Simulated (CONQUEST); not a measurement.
The system is BiBrO.

```
Bi Br O
1.0
     3.91600    0.00000    0.00000
     0.00000    3.91600    0.00000
     0.00000    0.00000    8.07700
Bi Br O
2 2 2
Direct
  0.00000 0.50000 0.15400
  0.50000 0.00000 0.84600
  0.00000 0.50000 0.65300
  0.50000 0.00000 0.34700
  0.50000 0.50000 0.00000
  0.00000 0.00000 0.00000
```

Base run:

* Program: CONQUEST 1.3
* Functional: PBE
* Potentials or basis: PseudoDojo NC PBE, SZP, grid cutoff 150 Ha
* k mesh: 7 × 7 × 4
* Occupations: fermi-dirac, width 0.05 eV
* Spin: no spin polarisation

Its results: band gap on the k mesh 2.11 eV, indirect (least direct gap 2.26 eV); pressure 8.0 GPa; largest force 1.475 eV/Å.

Problem. The run is repeated on the same cell with these changes: k mesh from 7 × 7 × 4 to 6 × 6 × 3. What comes out?

Solution. Band gap on the k mesh 2.17 eV, indirect (least direct gap 2.44 eV); pressure 8.0 GPa; largest force 1.476 eV/Å.

Caveats: the atomic basis is small; spin-orbit coupling is left out, which as a rule narrows the gap of such compounds by several tenths of an eV; an odd mesh through Γ misses points on the zone boundary, where band edges often lie; the basis of atomic orbitals isn't converged, which shifts pressures, moduli and gaps; forces of over 1 eV/Å show positions far from the minimum, so gaps and moduli don't describe the material at rest.

Time and hardware: of two timed runs behind this (PBE single point), the shorter took 66 s of wall time and the longer 77 s, on one thread of Intel Xeon Platinum 8259CL (Skylake/Cascade Lake). Launch command: `OMP_NUM_THREADS=1 Conquest`. The hosts were shared, so the times are rough.
